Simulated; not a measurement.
**Na: competing structures**

The calculation used an electronic-structure code, DFT PBE, scalar-relativistic, plane waves, PAW. All cells share a 420 eV cutoff and Γ-centred k meshes spaced at most 0.3 Å⁻¹ (0.19 for metals, 2π included).

These are static lattice energies at zero pressure. Only the structures computed here compete, so a lower one can exist. The k mesh leaves about 4 meV/atom of noise in metals. No run is spin-polarised.

| # | started from | space group | atoms | V (Å³/atom) | ΔE (meV/atom) | gap on mesh (eV) |
| --- | --- | --- | --- | --- | --- | --- |
| 1 | sites of a reported F cell, changed | C2/m (No. 12) | 4 | 37.0 | 0 | 0.00 |
| 2 | fcc type | Fm-3m (No. 225) | 1 | 37.0 | 1 | 0.00 |
| 3 | iodine type, changed | I4/mmm (No. 139) | 1 | 37.0 | 1 | 0.00 |
| 4 | database cell | Im-3m (No. 229) | 1 | 37.1 | 1 | 0.00 |
| 5 | a random cell | I4/mmm (No. 139) | 1 | 36.9 | 2 | 0.00 |
| 6 | a random cell | C2/m (No. 12) | 2 | 36.9 | 2 | 0.00 |
| 7 | samarium (9R) type | R-3m (No. 166) | 3 | 37.2 | 2 | 0.00 |
| 8 | database cell | P6_3/mmc (No. 194) | 2 | 37.1 | 3 | 0.00 |
| 9 | database cell | P6_3/mmc (No. 194) | 4 | 37.0 | 3 | 0.00 |
| 10 | sites of a reported Ga cell, changed | Fddd (No. 70) | 2 | 37.1 | 9 | 0.00 |
| 11 | database cell | I-43m (No. 217) | 29 | 37.3 | 11 | 0.00 |
| 12 | omega type | P6/mmm (No. 191) | 3 | 37.3 | 13 | 0.00 |
| 13 | database cell | P4_132 (No. 213) | 20 | 37.8 | 16 | 0.00 |
| 14 | database cell | Pm-3n (No. 223) | 8 | 37.5 | 17 | 0.00 |
| 15 | sites of a reported C cell, changed | R-3m (No. 166) | 4 | 37.5 | 19 | 0.00 |
| 16 | sites of a reported S cell, changed | R-3c (No. 167) | 6 | 37.6 | 30 | 0.00 |
| 17 | alpha-gallium type, changed | Fmmm (No. 69) | 2 | 37.9 | 37 | 0.00 |
| 18 | database cell | Pnma (No. 62) | 8 | 38.4 | 41 | 0.00 |
| 19 | simple hexagonal type | P6/mmm (No. 191) | 1 | 38.4 | 68 | 0.00 |
| 20 | beta-tin type | I4_1/amd (No. 141) | 2 | 38.4 | 74 | 0.00 |
| 21 | simple cubic type | Pm-3m (No. 221) | 1 | 39.7 | 120 | 0.00 |
| 22 | alpha-boron type, changed | R-3m (No. 166) | 12 | 42.2 | 122 | 0.00 |
| 23 | a random cell | P6_222 (No. 180) | 6 | 45.2 | 157 | 0.00 |
| 24 | sites of a reported Si cell, changed | Ia-3d (No. 230) | 8 | 42.6 | 220 | 0.00 |

1 further structure lies higher and isn't listed.

The first two are tied within the noise. The first: Space group C2/m (No. 12), monoclinic, a = 6.495 Å, b = 3.721 Å, c = 12.482 Å, β = 101.2°. Na on Wyckoff site i (2 atoms of the primitive cell) has 12 Na at 3.70–3.76 Å; Na on Wyckoff site i (2 atoms of the primitive cell) has 12 Na at 3.71–3.77 Å.

```xyz
4
Lattice="3.2474 -1.8607 0.0000 3.2474 1.8607 0.0000 -2.4200 0.0000 12.2449" Properties=species:S:1:pos:R:3 pbc="T T T"
Na    1.0458    0.0000    1.5287
Na    3.0290    0.0000   10.7163
Na    0.9384    0.0000    7.6548
Na    3.1365    0.0000    4.5902
```

The second: Space group Fm-3m (No. 225), cubic, a = 5.289 Å. Around Na lie 12 Na at 3.74 Å.

Cost: 1 run of about 0.26 core-minutes, on AMD EPYC (Zen 3) (shared hosts).